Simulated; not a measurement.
Runs of the program on LaS. The structure is cubic, space group Fm-3m (No. 225). Conventional cell: a = 5.854 Å, b = 5.854 Å, c = 5.854 Å, α = 90.00°, β = 90.00°, γ = 90.00°. Around La (site symmetry m-3m) lie 6 S at 2.93 Å. S (site symmetry m-3m) is surrounded by 6 La at 2.93 Å.

```csv
task,level,cell,smearing,gap on the mesh (eV),pressure (GPa),relaxed volume (Å³/atom)
single point,PBE,as given,gaussian 0.014 eV,none,1.2,-
single point,PBE,as given,gaussian 0.02 eV,none,1.2,-
relaxation of cell and atoms,PBEsol+D3(BJ),relaxed,fermi-dirac 0.05 eV,-,0.0,23.66
single point,PBE,as given,gaussian 0.028 eV,none,1.2,-
single point,PBE,as given,gaussian 0.017 eV,none,1.2,-
single point,PBE,as given,gaussian 0.022 eV,none,1.2,-
single point,PBE,as given,gaussian 0.024 eV,none,1.2,-
relaxation of cell and atoms,PBE+D3(BJ),relaxed,fermi-dirac 0.05 eV,-,0.0,(a)
single point,PBE,as given,gaussian 0.021 eV,none,1.2,-
single point,PBE,as given,gaussian 0.027 eV,none,1.2,-
single point,PBE,as given,gaussian 0.018 eV,none,1.2,-
single point,PBE,as given,gaussian 0.023 eV,none,1.2,-
```

Alike in all rows: potentials or basis built-in PAW; no spin polarisation; k mesh 8 × 8 × 8; cutoff (eV) 420.

Q: Fill in the values left out.

A: (a) 24.63.

Caveats: the plane-wave basis is chosen anew once the cell has moved, so the energies of steps on either side of that aren't comparable (some runs); the PAW data sets come from PBE, with cores solved anew for the run's functional, which leaves a small shift of forces and pressure (some runs).

A k mesh can miss the band edges, and the runs leave out spin-orbit coupling on La.

A gap of «none» marks a metal or a gap under the smearing width.

Wall time of the runs with 2 atoms in the input: PBE single point (10 runs), 1.2 to 2.2 s each; PBE+D3(BJ) cell relaxation, 5.4 s; PBEsol+D3(BJ) cell relaxation, 6.3 s. They ran on 2 threads of Arm Neoverse N1. Launch command: `dft run input.yaml --threads 2 --pin off --max-ram 5632MiB --backend cpu --events-out ev --progress --plain --runs-dir out`. Each time covers all that its run computed. The hosts were shared, so the times are rough. The program was a development build.
